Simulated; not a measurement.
**All-electron card of La3InN**

```
La In N
1.0
     5.12750    0.00000    0.00000
     0.00000    5.12750    0.00000
     0.00000    0.00000    5.12750
La In N
3 1 1
Direct
  0.50000 0.50000 0.00000
  0.00000 0.50000 0.50000
  0.50000 0.00000 0.50000
  0.00000 0.00000 0.00000
  0.50000 0.50000 0.50000
```

Atom numbers follow the list: La1, La2, La3, In4, N5.

The cell is COD entry 1533889, as deposited and not checked against the literature; nothing was relaxed.

No spin–orbit coupling, which matters for the heavy atoms here.

Methods: DFT, PBE, all-electron LAPW, scalar-relativistic; DFT, PBE, PAW with the program's default frozen-core files, scalar-relativistic.

For LAPW: a Γ-centred 5×5×5 k mesh, Fermi–Dirac smearing of 0.02 eV, basis error target 0.5 meV/atom, no spin polarisation. PAW takes a cutoff of 420 eV at this cell. The runs share mesh, smearing and spin set-up. Values come from LAPW unless marked.

```json
{
 "Löwdin charges (with 0.06 e of the cell spilling out of the atomic basis, so their sizes and signs hang on that basis)": "La1 0.42, In4 -0.60, N5 -0.60 e",
 "Volume per atom": "26.96 Å³"
}
```

(1) Give the computed value. Band gap.

(2) Give the computed value. Pressure at this cell.

(3) Predict this quantity. Density of states at the Fermi level (0.2 eV bin).

(4) Bader charges (from the PAW run): what does the calculation give?

Answers

(1) none: with an odd electron count and no spin polarisation the bands can't all be full, a metal in this set-up (spin order or a larger cell could open a gap).

(2) 7.2 kbar.

(3) 2.51 states/eV per cell.

(4) La1 +1.15, In4 -1.67, N5 -1.79 e.

Run times: of two timed runs behind this (inputs of 5 atoms), the shorter took 16 s of wall time and the longer 64 s, on 2 threads (processor not recorded). The program was a development build.
